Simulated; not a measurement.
# ZnCdSe2 (P-4m2) at 2 levels of theory

One geometry, relaxed with PBE; plane waves with PAW potentials, scalar-relativistic. No spin polarisation. Gaps are the least over mesh and band path; pressure is positive in compression.

```cif
data_structure
_symmetry_space_group_name_H-M 'P 1'
_symmetry_Int_Tables_number 1
_cell_length_a 4.1963
_cell_length_b 4.1963
_cell_length_c 6.0199
_cell_angle_alpha 90.000
_cell_angle_beta 90.000
_cell_angle_gamma 90.000
_cell_volume 106.01
loop_
_atom_site_label
_atom_site_type_symbol
_atom_site_fract_x
_atom_site_fract_y
_atom_site_fract_z
_atom_site_occupancy
Zn1 Zn 0.50000 0.50000 0.50000 1
Cd1 Cd 0.00000 0.00000 0.00000 1
Se1 Se 0.00000 0.50000 0.72701 1
Se2 Se 0.50000 0.00000 0.27299 1
```

| level | cutoff (eV) | k mesh | gap (eV) | pressure (GPa) |
| --- | --- | --- | --- | --- |
| PBE | 420 | 8×8×6 | 0.70 | 0.0 |

Question: What comes out on the same cell with r2SCAN?

Answer:
```csv
level,cutoff (eV),k mesh,gap (eV),pressure (GPa)
r2SCAN,500,8×8×6,1.21,-1.8
```

It was relaxed from a Materials Project cell.

Wall time of the runs with 4 atoms in the input, where recorded: PBE single point, 2 min; PBE cell relaxation, 2.2 min; r2SCAN single point, 2.5 min. They ran on one thread of Intel Xeon at 2.7 GHz. The times give a sense of scale, and aren't a controlled comparison. The hosts were shared, so the times are rough. The program was a development build.
